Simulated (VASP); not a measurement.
Input of a VASP 6.6.1 run:

File INCAR:

```
PREC = Accurate
ENCUT = 600
EDIFF = 1E-6
ISMEAR = -1
SIGMA = 0.02
LREAL = False
LASPH = True
NELM = 100
ALGO = Normal
ISIF = 2
LWAVE = False
LCHARG = False
LNONCOLLINEAR = True
MAGMOM = 0.5 0 0 0 0 0
LORBIT = 11
LMAXMIX = 4
GGA = BF
LUSE_VDW = True
ZAB_VDW = -1.8867
IBRION = 2
NSW = 40
EDIFFG = -0.005
```

File KPOINTS:

```
Automatic mesh
0
Gamma
  7 7 6
```

The input POSCAR:

```
HfS
1.0
    3.3851959966      0.0000000000      0.0000000000
   -1.6925979983      2.9316657298      0.0000000000
    0.0000000000      0.0000000000      3.4292359600
Hf S
1 1
Direct
    0.0043450000      0.0043340000      0.0009020000
    0.6722940000      0.3332250000      0.4990690000
```

Potentials or basis: VASP PAW PBE potentials, release 64 (Hf_sv_GW, S_GW).

The run is started by

```sh
$ cat potpaw_PBE.64/Hf_sv_GW/POTCAR potpaw_PBE.64/S_GW/POTCAR > POTCAR
$ mpirun -np 1 vasp_ncl > vasp.out
```

Question: What does it give for the energy gained by relaxing?

Answer: 0.9 meV/atom.

Question: Predict the band gap on the k mesh.

Answer: None (metal or under the smearing width).

Question: Estimate the net moment.

Answer: 0.00 μB per cell.

Forces on the atoms (eV/Å):
```
Hf   0.000  0.000 -0.003
S    0.000  0.000  0.003
```

Caveat: the PAW data sets were made with another functional, which shifts forces and pressure a little. Spin-orbit coupling is left out, which matters for the levels of Hf.

Cost: the BEEF-vdW relaxation behind this (2 atoms in its input) took 14 min of wall time on one MPI rank of AMD EPYC 9R45 (Zen 5). The host was shared with other jobs, which can slow a run.
